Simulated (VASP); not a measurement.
A run of VASP 6.6.1 is set up as follows.

File INCAR:

```
SYSTEM = MoSe2
  PREC = Accurate
  ENCUT = 600
  EDIFF = 1E-6
  ISMEAR = 0
  SIGMA = 0.03
  LREAL = .FALSE.
  LASPH = .TRUE.
  NELM = 80
  ALGO = Normal
  ISIF = 3
  LWAVE = .FALSE.
  LCHARG = .FALSE.
  GGA = PE
  IVDW = 12
  IBRION = 2
  NSW = 90
  EDIFFG = -0.01
  LATTICE_CONSTRAINTS = .TRUE. .TRUE. .FALSE.
  KPAR = 4
```

File KPOINTS:

```
regular mesh
0
G
  12 12 1
  0 0 0
```

The input POSCAR:

```
MoSe2
1.0
    3.2880000000      0.0000000000      0.0000000000
   -1.6440000000      2.8474915300      0.0000000000
    0.0000000000      0.0000000000     27.6750000000
Se Mo
4 2
Direct
    0.3333333300      0.6666666700      0.3252032500
    0.3333333300      0.6666666700      0.4417344200
    0.6666666700      0.3333333300      0.5582655800
    0.6666666700      0.3333333300      0.6747967500
    0.6666666700      0.3333333300      0.3834688300
    0.3333333300      0.6666666700      0.6165311700
```

Potentials or basis: VASP PAW PBE potentials, release 64 (Se, Mo_sv).

Launch:

```console
$ cat potpaw_PBE.64/Se/POTCAR potpaw_PBE.64/Mo_sv/POTCAR > POTCAR
$ mpirun -np 4 vasp_std > vasp.out
```

Q: Predict the relaxed cell.

A: a = 3.280 Å, b = 3.280 Å, c = 27.675 Å, α = 90.00°, β = 90.00°, γ = 120.00°.

Q: What does it give for the band gap on the k mesh?

A: 1.12 eV, indirect (least direct gap 1.51 eV).

Q: Predict the relaxed volume.

A: 42.99 Å³/atom.

Q: Predict the dispersion energy per atom.

A: -0.410 eV.

Forces in eV/Å, atoms in the order of the input:
```
Se   0.000  0.000 -0.010
Se   0.000  0.000  0.001
Se   0.000  0.000 -0.001
Se   0.000  0.000  0.010
Mo   0.000  0.000  0.007
Mo   0.000  0.000 -0.007
```

As with any semilocal functional, this PBE gap is likely too small.

The PBE+D3(BJ) cell relaxation behind this (6 atoms in its input) took 7.8 min on 4 MPI ranks of Intel Xeon 6975P-C (Granite Rapids). The host was shared with other jobs, which can slow a run.
